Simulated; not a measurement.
ZnO, 2 atoms in the cell. The typed cell holds 2 atoms: a = 3.326 Å, b = 3.295 Å, c = 3.193 Å, α = 60.62°, β = 59.73°, γ = 59.96°.  The cell isn't the ideal one: cell strained at random at fixed volume.

- Program: an electronic-structure code
- Task: atomic charges
- Functional: LDA
- Potentials or basis: JTH PAW LDA
- Cutoff: 1380 eV
- Density cutoff: 6900 eV
- k mesh: 10 × 10 × 10
- Occupations: tetrahedron
- Spin: no spin polarisation

Potentials or basis: JTH PAW LDA.

The run is started by

```console
$ dft run input.yaml --threads 1 --pin off --max-ram 2560MiB --backend cpu --events-out ev --progress --plain --runs-dir out
```

Hardware: 1 thread of Intel(R) Xeon(R) 6975P-C (Granite Rapids) (shared host).

Question: How long does it take, and how much memory?

Answer: Run time: 84 s on 1 thread of Intel(R) Xeon(R) 6975P-C (Granite Rapids), on a shared host, peak memory 1.3 GiB. Counts: scf iterations 8, plane waves 2865, k points 504, bands 13.
